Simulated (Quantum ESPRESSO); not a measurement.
## CuO: equation of state with PBE

Crystal: CuO.

```
Cu O
1.0
     2.34465   -1.71340    0.00000
     2.34465    1.71340    0.00000
    -0.86055    0.00000    5.05944
Cu O
2 2
Direct
  0.00320 0.49680 0.00000
  0.49680 0.00320 0.50000
  0.57140 0.40560 0.25370
  0.40560 0.57140 0.75370
```

- Program: Quantum ESPRESSO 7.5
- Task: equation of state
- Functional: PBE
- Potentials or basis: SSSP 1.3 efficiency PBE
- Cutoff: 748 eV
- Density cutoff: 5987 eV
- k mesh: 10 × 10 × 5
- Occupations: fermi-dirac, width 0.05 eV
- Spin: no spin polarisation

| Property | Result |
| --- | --- |
| Equilibrium volume | 10.51 Å³/atom |
| Bulk modulus at fixed shape and positions | 162 GPa |
| Pressure derivative of the bulk modulus | 4.7 |

Energy against volume, from the lowest point:
```
volume (Å³/atom)  energy (meV/atom)
           9.553              52.73
           9.756              31.41
           9.959              16.07
          10.163               6.09
          10.366               0.90
          10.569               0.00
          10.772               2.96
```

All runs of the series together: 7.3 min on 2 threads of Arm Neoverse V1, with other jobs on the host.

Caveat: the cell was scaled at fixed shape and fractional positions, which overstates the stiffness of a crystal with free parameters, most of all of layers and chains; the run has no spin polarisation.
